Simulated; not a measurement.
# What strain does to HgBr2 (Cmc2_1)

HgBr2 (started from an entry of an open crystallographic database), relaxed with r2SCAN+rVV10 in a plane-wave code. Space group Cmc2_1 (No. 36), orthorhombic; conventional cell a = 4.409 Å, b = 6.858 Å, c = 12.515 Å, 31.54 Å³ an atom. Around Hg lie 2 Br at 2.50 Å; around Br lie 1 Hg at 2.50 Å.

The axes x, y and z are those of this cell:
```
Hg Br
1.0
     2.20451   -3.42923    0.00000
     2.20451    3.42923    0.00000
     0.00000    0.00000   12.51520
Hg Br
2 4
Direct
  0.83807 0.16193 0.49600
  0.16193 0.83807 0.99600
  0.11188 0.88812 0.36438
  0.88812 0.11188 0.86438
  0.43593 0.56407 0.12762
  0.56407 0.43593 0.62762
```

Unstrained: The PBE gap is indirect, 2.197 eV (Γ–Y (0.68 of the way from Γ) to Γ), below the direct gap of 2.255 eV at Γ. With r2SCAN the valence top lies at Γ–Y (0.68 of the way from Γ) and the conduction bottom at Γ, 2.618 eV higher; the smallest vertical gap, at Γ, is 2.661 eV. With HSE06 the valence top lies at Γ–Y (0.68 of the way from Γ) and the conduction bottom at Γ, 3.311 eV higher; the smallest vertical gap, at Γ, is 3.333 eV. Meshes: PBE 8×8×2, r2SCAN 8×8×2, HSE06 4×4×2. Strains are changes of length per length. After each strain the atoms were relaxed again with r2SCAN+rVV10 in this cell and within any symmetry left, so distortions that break it or need a larger cell weren't tested; points keep the names that they have in the unstrained zone. No spin polarisation and no zero-point or thermal motion.

Changes of the least gap in eV (an overlap counts as a negative gap):
```json
{"strain": "uniaxial -5.29 % along z", "volume change (%)": "-5.3", "space group": "Cmc2_1", "PBE": "-0.239", "r2SCAN": "-0.240", "HSE06": "-0.261"}
{"strain": "uniaxial +3.89 % along y", "volume change (%)": "+3.9", "space group": "Cmc2_1", "PBE": "+0.037", "r2SCAN": "+0.028", "HSE06": "+0.044"}
{"strain": "isotropic -3.98 % on every length", "volume change (%)": "-11.5", "space group": "Cmc2_1", "PBE": "-0.396", "r2SCAN": "-0.382", "HSE06": "-0.439"}
```

Uniaxial -5.29 % along z, other directions held. HSE06: the gap goes from 3.311 to 3.051 eV (-0.261 eV); the edges go from Γ–Y (0.68) → Γ to Γ–Σ₀ (0.91) → Γ. Stress change with PBE, compression positive: xx +0.76, yy +0.62, zz +1.33 GPa.

Uniaxial +3.89 % along y, other directions held. HSE06: the gap goes from 3.311 to 3.355 eV (+0.044 eV). Stress change with PBE, compression positive: xx -0.52, yy -1.03, zz -0.28 GPa.

Isotropic -3.98 % on every length. HSE06: the gap goes from 3.311 to 2.872 eV (-0.439 eV). Stress change with PBE, compression positive: xx +2.41, yy +3.07, zz +2.34 GPa.

Spin-orbit coupling is left out; in compounds of Pb, Bi, Tl or Hg it can lower a gap by up to about 1 eV, split its edges or invert the bands.

Where an edge lies off the special points, it is a point of the mesh or the k point where a search put PBE's edge or least direct gap, reused for the other functionals, whose own edges may lie a little apart.

The meshes of the hybrids are coarse, so their gaps aren't converged to the digits shown.

Wall-clock times with 6 atoms in the input: PBE single point (4 runs), 7.7 to 9.6 s each; r2SCAN single point (4 runs), 16 to 19 s each; HSE06 single point (4 runs), 92 s to 1.8 min each. They ran on 4 threads of Arm Neoverse V1. Launch command: `dft run input.yaml --threads 4 --pin off --max-ram 4608MiB --backend cpu --events-out ev --progress --plain --runs-dir out`. Each time covers all that its run computed. The hosts were shared, so the times are rough. The program was a development build.
